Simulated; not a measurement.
Which form of NaAg2 under pressure?

Theory: DFT PBE, scalar-relativistic, plane waves, PAW. All cells share a 420 eV cutoff and Γ-centred k meshes spaced at most about 0.3 Å⁻¹ (about 0.25 or finer for metals, 2π included). No spin polarisation.

Temperature and zero-point effects are left out. All cells are relaxed at this level.

```json
{"form": "A", "space group": "Fd-3m (No. 227)", "conventional cell": "a = 8.022 Å", "V (Å³/atom)": "21.51", "E over A (meV/atom)": "0"}
{"form": "B", "space group": "P-3m1 (No. 164)", "conventional cell": "a = 4.905 Å, c = 2.883 Å", "V (Å³/atom)": "20.02", "E over A (meV/atom)": "99"}
```

Problem. Estimate the pressure at which B overtakes A in enthalpy, neglecting compression.

Solution. With H = E + PV and fixed volumes, the enthalpies cross at P = ΔE/(V_A − V) for a denser form of volume V). For B: 0.099 eV / 1.49 Å³ = 0.0664 eV/Å³ = 11 GPa. (1 eV/Å³ = 160.2 GPa.) The more open form is usually the softer one, so ΔV shrinks under load and the true crossing tends to lie higher; dense phases that weren't computed may step in before it.

Problem. How much more entropy per atom would B need to be favoured over A at 300 K and zero pressure?

Solution. ΔS = ΔE/T = 0.099 eV / 300 K, and with k_B = 8.617×10⁻⁵ eV/K that is 3.8 k_B per atom. Vibrational entropies of polymorphs differ by a few tenths of k_B per atom as a rule, so this is out of reach.

Origin: A, reached from a cell as deposited in COD, among other starts; B, invented.
